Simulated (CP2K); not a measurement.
BaO under changes of volume

One of the cells (20.797 Å³/atom); the others are scaled copies at fixed shape and fractional positions:

```
Ba O
1.0
     3.88909    0.00000    0.00000
     1.94454    3.36805    0.00000
     1.94454    1.12268    3.17543
Ba O
1 1
Direct
  0.00000 0.00000 0.00000
  0.50000 0.50000 0.50000
```

| Property | Result |
| --- | --- |
| Program | CP2K 2026.2 |
| Functional | LDA |
| Potentials or basis | GTH_POTENTIALS Ba GTH-PADE-q10, O GTH-PADE-q6; TZVP-MOLOPT-PBE-GTH basis |
| Density cutoff | 8163 eV |
| k mesh | 8 × 8 × 8 |
| Occupations | fermi-dirac, width 0.1 eV |
| Spin | no spin polarisation |

```tsv
volume (Å³/atom)	energy over the lowest point (meV/atom)	pressure (GPa)	gap on the mesh (eV)
19.549	9.21	3.8	1.53
19.965	2.10	1.7	1.62
20.381	0.00	-0.1	1.71
20.797	2.38	-1.7	1.79
21.213	8.74	-3.2	1.86
21.629	?	?	?
22.045	31.73	-5.6	1.99
```

**Question.** What does the run at 21.629 Å³/atom give?

**Answer.** Energy over the lowest point 18.66 meV/atom; pressure -4.5 GPa; gap on the mesh 1.93 eV.

Worked out: A Birch-Murnaghan fit of order 3 (a polynomial in V^(-2/3)) to the other rows has its minimum at 20.36 Å³/atom with B0 = V·E''(V) = 85 GPa and B' = 4.6. It gives 18.65 meV/atom at 21.629 Å³/atom, against the run's 18.66, and -dE/dV = -4.5 GPa, against -4.5. A parabola through the other rows of the gap, of slope 3.33 eV per unit of ln V (its deformation potential) there, gives 1.93 eV, against the run's 1.93.

Energies are extrapolated to zero smearing.

Caveats: spin-orbit coupling is left out, which moves the levels of the heavy elements; the basis of atomic orbitals isn't converged, which shifts pressures, moduli and gaps.

A mesh can miss the band edges.

Time and hardware: 7 timed runs behind this (LDA single point; inputs of 2 atoms) took 68 to 81 s of wall time each (median 78 s), on 2 threads of Arm Neoverse V2. Launch command: `OMP_NUM_THREADS=2 cp2k.psmp -i bao_eos.inp -o bao_eos.out`. The hosts were shared, so the times are rough.
